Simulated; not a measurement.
Crystal: Bi.

```xyz
2
Lattice="2.2675 1.3091 3.9380 -2.2675 1.3091 3.9380 0.0000 -2.6183 3.9380" Properties=species:S:1:pos:R:3 pbc="T T T"
Bi    0.0000    0.0000    9.0495
Bi    0.0000    0.0000    2.7645
```

Base run:

```yaml
Program: an electronic-structure code
Functional: PBE
Potentials_or_basis: all-electron PAW datasets made for the crystal
Cutoff: 260 eV
Density_cutoff: 1040 eV
k_mesh: 7 × 7 × 7
Occupations: fermi-dirac, width 0.05 eV
Spin: no spin polarisation
```

Its results: band gap on the k mesh 0.26 eV, indirect (least direct gap 0.53 eV); pressure 2.1 GPa; largest force 0.201 eV/Å.

Question: After a change of settings the same cell gave: band gap on the k mesh none (metal or under the smearing width); pressure 2.2 GPa; largest force 0.120 eV/Å. Which change was it?
A. functional from PBE to r2SCAN; potentials or basis from all-electron PAW datasets made for the crystal to all-electron LAPW, scalar-relativistic; cutoff from 260 eV to 214 eV; density cutoff from 1040 eV to 857 eV
B. k mesh from 7 × 7 × 7 to 6 × 6 × 6
C. potentials or basis from all-electron PAW datasets made for the crystal to all-electron LAPW, scalar-relativistic; cutoff from 260 eV to 214 eV; density cutoff from 1040 eV to 857 eV

Answer: B.

Caveats: the program warned that the printed levels may be off, so bands, gaps and densities of states are rough (some runs); spin-orbit coupling is left out, which as a rule narrows the gap of such compounds by several tenths of an eV (some runs); an odd mesh through Γ misses points on the zone boundary, where band edges often lie (some runs); the k mesh is thin for a metal, which can move the energy by tens of meV per atom (some runs); spin-orbit coupling is left out, which moves the levels of the heavy elements (some runs).

Not every run made on this cell is shown here.

Cost: 10 timed runs behind this (inputs of 2 atoms) needed 1.2 to 59 s of wall time each (median 29 s), on one thread of various AMD EPYC, Arm Neoverse and Intel Xeon processors. For example: PBE single point (2 runs), 1.2 to 4.3 s each; r2SCAN band structure, 57 s; PBE band structure, 59 s. Launch command: `dft run input.yaml --threads 1 --pin off --max-ram 3072MiB --backend cpu --events-out ev --progress --plain --runs-dir out`. The times give a sense of scale, and aren't a controlled comparison. The hosts were shared, and the program was a development build.
